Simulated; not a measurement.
**BaO at several levels of theory**

One geometry, relaxed with PBE, and single points on it; plane waves with PAW potentials, scalar-relativistic unless the row names spin-orbit coupling. No spin polarisation. Meshes are on the primitive cell of 4 atoms. Smearing is Gaussian, 0.02 eV. Stresses of the hybrids are converged loosely, to a few tenths of a GPa.

```
Ba O
1.0
     3.81292    0.00000    0.00000
    -1.90646    3.30208    0.00000
     0.00000    0.00000    6.64335
Ba O
2 2
Direct
  0.33333 0.66667 0.25000
  0.66667 0.33333 0.75000
  0.00000 0.00000 0.50000
  0.00000 0.00000 0.00000
```

```csv
level,cutoff (eV),k mesh,gap (eV),pressure (GPa),rough cost with bands (core-min)
HSE06,420,6×6×4,3.79,-1.7,1.5
PBE0,420,6×6×4,4.52,-1.7,1.5
```

Spin-orbit coupling is left out except in a row that names it, which matters for the bands of heavy elements.

This form isn't the usual stable structure of the compound.

Hardware for the timed runs behind this: 2 threads of Arm Neoverse V1. The hosts were shared with other jobs. The program was a development build.
